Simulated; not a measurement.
Crystal: NbB2.

```xyz
3
Lattice="3.0860 0.0000 0.0000 -1.5430 2.6726 0.0000 0.0000 0.0000 3.3060" Properties=species:S:1:pos:R:3 pbc="T T T"
Nb    0.0000    0.0000    0.0000
B     1.5430    0.8909    1.6530
B     0.0000    1.7817    1.6530
```

```yaml
Program: an electronic-structure code
Task: single point
Functional: PBEsol
Potentials_or_basis: all-electron LAPW, scalar-relativistic
Cutoff: 299 eV (chosen from the basis error)
Basis_error_allowed: 0.001 eV/atom
k_mesh: 10 × 10 × 8
Occupations: fermi-dirac, width 0.05 eV
Spin: no spin polarisation
```

On this cell: pressure 0.4 GPa; largest force under 0.003 eV/Å; band gap on the k mesh none (metal or under the smearing width).

The same run follows on a disturbed copy (atoms moved at random, drawn with an rms of 0.05 Å):

```
CELL_PARAMETERS angstrom
3.08600 0.00000 0.00000
-1.54300 2.67255 0.00000
0.00000 0.00000 3.30600
ATOMIC_POSITIONS crystal
Nb 0.99811 0.99417 0.01043
B 0.66036 0.33009 0.49481
B 0.34040 0.65553 0.51806
```

**Question.** What does the disturbed cell give?

**Answer.** The energy (extrapolated to zero smearing) moves by +13.7 meV/atom; pressure 1.0 GPa; largest force 0.931 eV/Å; band gap on the k mesh none (metal or under the smearing width).

Forces in eV/Å, atoms in the order of the input:
```
Nb   0.104 -0.039 -0.202
B    0.682 -0.300  0.559
B   -0.786  0.339 -0.357
```

Stress tensor (GPa, compression positive):
```
 1.93 -0.26  0.09
-0.26  1.58 -0.03
 0.09 -0.03 -0.61
```

Of two timed runs behind this (PBEsol single point; inputs of 3 atoms), the shorter needed 7.5 s of wall time and the longer 71 s, on 2 threads of Arm Neoverse V1. Launch command: `dft run input.yaml --threads 2 --pin off --max-ram 8192MiB --backend cpu --events-out ev --progress --plain --runs-dir out`. The hosts were shared with other jobs. The program was a development build.
